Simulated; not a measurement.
## Calculated 127I nuclear quadrupole resonance for H7IN2

Cell: a computed structure from the Materials Project (it need not be an observed phase), taken as it stands.

```cif
data_H7IN2
_symmetry_space_group_name_H-M 'Pbcn'
_symmetry_Int_Tables_number 60
_cell_length_a 7.3909
_cell_length_b 7.3984
_cell_length_c 9.6368
_cell_angle_alpha 90.000
_cell_angle_beta 90.000
_cell_angle_gamma 90.000
loop_
_atom_site_label
_atom_site_type_symbol
_atom_site_symmetry_multiplicity
_atom_site_Wyckoff_symbol
_atom_site_fract_x
_atom_site_fract_y
_atom_site_fract_z
H1 H 4 a 0.5000 0.5000 0.0000
H5 H 8 d 0.3284 0.6555 0.9095
H13 H 8 d 0.2684 0.5827 0.0648
H21 H 8 d 0.4250 0.7397 0.0504
I I 4 c 0.0000 0.5000 0.7500
N N 8 d 0.3759 0.6242 0.0058
```

One atom of each set is listed.

All values are calculated (DFT, r2SCAN, plane waves and PAW, scalar-relativistic, 500 eV cutoff, Γ-centred 4×4×3 k-points, Fermi–Dirac smearing 0.02 eV), not measured.

127I: I = 5/2, Q = -688.2 mb (year-2017 value). Static lattice, zero field.

(1) Predict the zero-field 127I lines of each site.

Results:

(1) For I = 5/2 and η = 0 the lines are 3|C_Q|/20 and twice that; η pulls their ratio below 2.

```json
{"site": "I", "atoms": "4", "V_zz (10²¹ V/m²)": "4.52", "C_Q (MHz)": "-75.2", "η": "0.42", "line frequencies (MHz)": "13.3, 21.9"}
```

Without spin–orbit coupling the gradients at and beside I can be off by some per cent, at some sites by more. With these PAW files V_zz is typically within 2 to 3 % of all-electron values, but misses above 10 % occur on I.

The run took 3.9 min of wall time (3.9 min of CPU time) and 2 GiB at its peak, on 1 thread of Arm Neoverse V1 (aarch64; 8 cores open to the job, memory cap 2.5 GiB, no GPU), a shared host with a load of 0.7 a core.
